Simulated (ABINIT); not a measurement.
Crystal: NbRu.

```xyz
2
Lattice="2.3289 -1.6371 0.0000 2.3289 1.6371 0.0000 -0.0145 0.0000 4.2371" Properties=species:S:1:pos:R:3 pbc="T T T"
Ru    2.3217    0.0000    2.1185
Nb    0.0000    0.0000    0.0000
```

The cell comes from a database or a generator and needn't be the stable form of this composition.

| Item | Value |
| --- | --- |
| Program | ABINIT 10.8.3 (patched build) |
| Task | single point |
| Functional | PBEsol |
| Potentials or basis | JTH PAW PBE v2.0 |
| Cutoff | 435 eV |
| k mesh | 10 × 10 × 6 |
| Occupations | fermi-dirac, width 0.05 eV |
| Spin | no spin polarisation |

On this cell: pressure -10.3 GPa; largest force under 0.003 eV/Å; band gap on the k mesh none (metal or under the smearing width).

The same run follows on a disturbed copy (atoms moved at random, drawn with an rms of 0.05 Å):

```xyz
2
Lattice="2.3289 -1.6371 0.0000 2.3289 1.6371 0.0000 -0.0145 0.0000 4.2371" Properties=species:S:1:pos:R:3 pbc="T T T"
Ru    2.3649    0.0060    2.1516
Nb   -0.0015   -0.0192    0.0467
```

Q: What does the disturbed cell give?

A: The energy (extrapolated to zero smearing) moves by +2.2 meV/atom; pressure -10.3 GPa; largest force 0.187 eV/Å; band gap on the k mesh none (metal or under the smearing width).

Forces in eV/Å, atoms in the order of the input:
```
Ru  -0.124 -0.086  0.111
Nb   0.124  0.086 -0.111
```

Stress tensor (GPa, compression positive):
```
-10.57  -0.02   0.16
 -0.02  -9.95  -0.02
  0.16  -0.02 -10.46
```

Caveats: the PAW data sets were made with another functional, which shifts forces and pressure a little.

Run times: of two timed runs behind this (PBEsol single point; inputs of 2 atoms), the shorter needed 60 s of wall time and the longer 1.7 min, on one thread of Arm Neoverse V2. Launch command: `abinit run.abi > log 2>&1`. The hosts were shared, so the times are rough.
